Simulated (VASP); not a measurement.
Here is a VASP 6.6.1 calculation.

Contents of INCAR:

```
SYSTEM = HCl
PREC = Accurate
ENCUT = 520
EDIFF = 1E-6
ISMEAR = 0
SIGMA = 0.15
LREAL = .FALSE.
LASPH = .TRUE.
NELM = 100
ALGO = Fast
ISIF = 2
LWAVE = .FALSE.
LCHARG = .FALSE.
GGA = PE
IVDW = 12
NBANDS = 11
```

Contents of KPOINTS:

```
Automatic mesh
0
G
  16 16 16
  0 0 0
```

The input POSCAR:

```
HCl
1.0
    0.0000000000      2.7375000000      2.7375000000
    2.7375000000      0.0000000000      2.7375000000
    2.7375000000      2.7375000000      0.0000000000
H Cl
1 1
Direct
    0.0159817352      0.0159817352     -0.0159817352
    0.5000000000      0.5000000000      0.5000000000
```

Potentials or basis: VASP PAW PBE potentials, release 64 (H, Cl).

The run is started by

```sh
$ cat potpaw_PBE.64/H/POTCAR potpaw_PBE.64/Cl/POTCAR > POTCAR
$ mpirun -np 1 vasp_std > vasp.out
```

Question: What does it give for the band gap on the k mesh?

Answer: None (metal or under the smearing width).

Question: Predict the dispersion energy per atom.

Answer: -0.102 eV.

Forces in eV/Å, atoms in the order of the input:
```
H    0.000  0.000  0.328
Cl   0.000  0.000 -0.328
```

The PBE+D3(BJ) single point behind this (2 atoms in its input) took 70 s of wall time on one MPI rank of Intel Xeon 6975P-C (Granite Rapids). The host was shared, so the time is rough.
